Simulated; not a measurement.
# Run times of several calculations on SrPd3O4

Cell: 16 atoms, space group Pm-3n, a = 5.850 Å, b = 5.850 Å, c = 5.850 Å, α = 90.00°, β = 90.00°, γ = 90.00°.

All runs are DFT with the program on 1 thread of Intel Xeon 6975P-C (Granite Rapids) (x86_64; 16 cores open to the job, memory cap 2.5 GiB, no GPU), a shared host.

Task: Rank the runs by wall time, shortest first.
A. single point, r2SCAN, 500 eV, 6×6×6 k-points, smearing 0.05 eV
B. single point, PBE, 420 eV, 4×4×4 k-points, smearing 0.02 eV
C. single point, PBE, 420 eV, 6×6×6 k-points, smearing 0.05 eV
D. single point, PBE with spin–orbit coupling, 420 eV, 6×6×6 k-points, smearing 0.05 eV

Result: B (13 s, 0.63 GiB), C (20 s, 0.71 GiB), A (39 s, 1.1 GiB), D (3.1 min, 1.7 GiB).
